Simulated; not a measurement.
SrLaGaO₄ (I4mm) from a database of computed structures, relaxed with r2SCAN. It is tetragonal, I4mm (No. 107); a = 3.849 Å, c = 12.573 Å in the conventional setting, 13.30 Å³ an atom. Sr is surrounded by 9 O at 2.43–2.74 Å; La is surrounded by 9 O at 2.39–2.74 Å; Ga is surrounded by 6 O at 1.93–2.16 Å; O is surrounded by 2 Ga at 1.93 Å and 2 La at 2.58 Å and 2 Sr at 2.67 Å; O is surrounded by 1 Ga at 2.16 Å and 1 Sr at 2.43 Å and 4 La at 2.74 Å; O is surrounded by 1 Ga at 2.03 Å and 1 La at 2.39 Å and 4 Sr at 2.74 Å.

```cif
data_structure
_symmetry_space_group_name_H-M 'I4mm'
_symmetry_Int_Tables_number 107
_cell_length_a 3.8489
_cell_length_b 3.8489
_cell_length_c 12.5727
_cell_angle_alpha 90.000
_cell_angle_beta 90.000
_cell_angle_gamma 90.000
_cell_volume 186.25
loop_
_atom_site_label
_atom_site_type_symbol
_atom_site_symmetry_multiplicity
_atom_site_Wyckoff_symbol
_atom_site_fract_x
_atom_site_fract_y
_atom_site_fract_z
_atom_site_occupancy
Sr1 Sr 2 a 0.50000 0.50000 0.14190 1
La1 La 2 a 0.00000 0.00000 0.35831 1
Ga1 Ga 2 a 0.00000 0.00000 0.00660 1
O1 O 4 b 0.00000 0.50000 0.49499 1
O2 O 2 a 0.50000 0.50000 0.33512 1
O3 O 2 a 0.00000 0.00000 0.16808 1
```

4 runs of the program on this cell differ in the functional (and in the settings that go with it). Levels are in eV from each run's valence top; v1 is the last filled band, c1 the first empty one.

Run A, mean stress +3.8 GPa (compression positive):
```tsv
point	v4	v3	v2	v1	c1	c2
Γ	-0.72	-0.25	-0.25	-0.15	3.76	4.20
X	-0.26	-0.15	-0.12	-0.06	4.59	4.65
P	-0.35	-0.35	-0.12	-0.06	4.63	4.63
N	-0.97	-0.65	-0.31	-0.27	4.55	4.72
M	-0.57	-0.57	-0.23	-0.23	3.30	4.50
S	-0.91	-0.73	-0.39	-0.11	4.53	4.71
```

Run B, mean stress -0.9 GPa (compression positive):
```tsv
point	v4	v3	v2	v1	c1	c2
Γ	-0.79	-0.25	-0.25	-0.14	5.41	5.87
X	-0.28	-0.17	-0.16	-0.04	6.47	7.26
P	-0.36	-0.36	-0.17	-0.04	6.83	6.83
N	-1.03	-0.69	-0.33	-0.31	7.23	7.29
M	-0.61	-0.61	-0.24	-0.24	4.78	6.13
S	-0.97	-0.78	-0.43	-0.13	6.98	7.46
```

Run C, mean stress 0.0 GPa (compression positive):
```tsv
point	v4	v3	v2	v1	c1	c2
Γ	-0.74	-0.26	-0.26	-0.15	4.22	4.91
X	-0.27	-0.16	-0.14	-0.06	5.18	5.29
P	-0.36	-0.36	-0.14	-0.06	5.26	5.26
N	-0.99	-0.67	-0.31	-0.28	5.19	5.33
M	-0.59	-0.59	-0.24	-0.24	3.75	5.13
S	-0.93	-0.75	-0.40	-0.12	5.15	5.32
```

Run D, mean stress -0.9 GPa (compression positive):
```tsv
point	v4	v3	v2	v1	c1	c2
Γ	-0.79	-0.24	-0.24	-0.14	6.16	6.60
X	-0.28	-0.17	-0.15	-0.04	7.22	8.03
P	-0.36	-0.36	-0.17	-0.04	7.60	7.60
N	-1.04	-0.69	-0.34	-0.31	8.01	8.07
M	-0.61	-0.61	-0.24	-0.24	5.52	6.88
S	-0.98	-0.79	-0.43	-0.13	7.75	8.25
```

**Question.** Match the runs to PBE, r2SCAN, HSE06, PBE0.

**Answer.** A is PBE, B is HSE06, C is r2SCAN, D is PBE0. In order of the gap: PBE 3.30, r2SCAN 3.75, HSE06 4.78, PBE0 5.52 eV. The stress vanishes for r2SCAN, which relaxed the cell.

(Simulation; spin polarisation is off.)

The runs are scalar-relativistic, without spin-orbit coupling.

The stress of a hybrid is loosely converged in these runs.

Wall time of the runs with 7 atoms in the input: PBE band structure, 17 s; r2SCAN single point, 23 s; PBE relaxation, 51 s; r2SCAN relaxation, 89 s; PBE0 single point, 4.8 min; HSE06 single point, 5 min. They ran on 4 threads of Arm Neoverse V2. Launch command: `dft run input.yaml --threads 4 --pin off --max-ram 5529MiB --backend cpu --events-out ev --progress --plain --runs-dir out`. Each time covers all that its run computed. The hosts were shared with other jobs. The program was a development build.
